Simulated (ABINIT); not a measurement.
Crystal: B2W.

```
W B
1.0
     3.02000    0.00000    0.00000
    -1.51000    2.61540    0.00000
     0.00000    0.00000    3.05000
W B
1 2
Direct
  0.00000 0.00000 0.00000
  0.66667 0.33333 0.50000
  0.33333 0.66667 0.50000
```

Base run:

```yaml
Program: ABINIT 10.8.3 (patched build)
Functional: LDA
Potentials_or_basis: PseudoDojo NC SR LDA v0.4.1 standard
Cutoff: 1034 eV
k_mesh: 8 × 8 × 7
Occupations: fermi-dirac, width 0.05 eV
Spin: no spin polarisation
```

Its results: band gap on the k mesh none (metal or under the smearing width); pressure 21.8 GPa.

The run is repeated on the same cell with these changes: cutoff from 1034 eV to 816 eV. What comes out?

Band gap on the k mesh none (metal or under the smearing width); pressure 20.9 GPa.

Caveats: so large a pressure means that the cell lies far from this level's equilibrium, or that cutoff or potentials fall short.

Time and hardware: of two timed runs behind this (LDA single point; inputs of 3 atoms), the shorter needed 5.8 s of wall time and the longer 30 s, on 1 to 4 threads or MPI ranks of Arm Neoverse V1 or Intel Xeon Platinum 8488C (Sapphire Rapids). The hosts were shared with other jobs.
